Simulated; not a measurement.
Crystal: MnPd.

```
CELL_PARAMETERS angstrom
2.87700 0.00000 0.00000
0.00000 2.87700 0.00000
0.00000 0.00000 3.58500
ATOMIC_POSITIONS crystal
Pd 0.50000 0.50000 0.50000
Mn 0.00000 0.00000 0.00000
```

| Item | Value |
| --- | --- |
| Program | unnamed code |
| Task | relaxation of cell and atoms |
| Functional | HSEsol |
| Potentials or basis | built-in PAW |
| Cutoff | 420 eV (not typed: the program's choice for these potentials) |
| k mesh | 5 × 5 × 4 |
| Occupations | fermi-dirac, width 0.05 eV |
| Spin | collinear spin, ferromagnetic start |
| Starting moments | [0.0, 4.0] μB |

At the start: volume 14.84 Å³/atom.

Task: How do energy, volume and symmetry change on relaxing?

Result: It ends after 5 steps and the volume is 15.02 Å³/atom (+1.2 %); space group P4/mmm (No. 123, to 0.05 Å); moment 4.74 μB per cell.

The path:
```
step  energy change (eV)  largest force (eV/Å)  volume (Å³)
   1              0.0000                0.0000        29.67
   2             -0.0714                0.0000        30.22
   3             -0.0788                0.0000        30.07
   4             -0.0789                0.0000        30.03
   5             -0.0790                0.0000        30.03
```

Final structure:
```cif
data_structure
_symmetry_space_group_name_H-M 'P 1'
_symmetry_Int_Tables_number 1
_cell_length_a 2.9955
_cell_length_b 2.9955
_cell_length_c 3.3469
_cell_angle_alpha 90.000
_cell_angle_beta 90.000
_cell_angle_gamma 90.000
_cell_volume 30.03
loop_
_atom_site_label
_atom_site_type_symbol
_atom_site_fract_x
_atom_site_fract_y
_atom_site_fract_z
_atom_site_occupancy
Pd1 Pd 0.50000 0.50000 0.50000 1
Mn1 Mn 0.00000 0.00000 0.00000 1
```

Caveat: the k mesh is coarse (spacing up to 0.44 Å⁻¹), so the values aren't converged, least of all with exact exchange; the magnetic or orbital state may not be the lowest; the plane-wave basis is chosen anew once the cell has moved, so the energies of steps on either side of that aren't comparable; the PAW data sets come from PBE, with cores solved anew for the run's functional, which leaves a small shift of forces and pressure.

The HSEsol cell relaxation behind this (2 atoms in its input) took 2.5 min of wall time on 2 threads of AMD EPYC 7R13 (Zen 3), with a peak memory of 0.96 GiB. Launch command: `dft run input.yaml --threads 2 --pin off --max-ram 5632MiB --backend cpu --events-out ev --progress --plain --runs-dir out`. The host was shared, and the program was a development build.
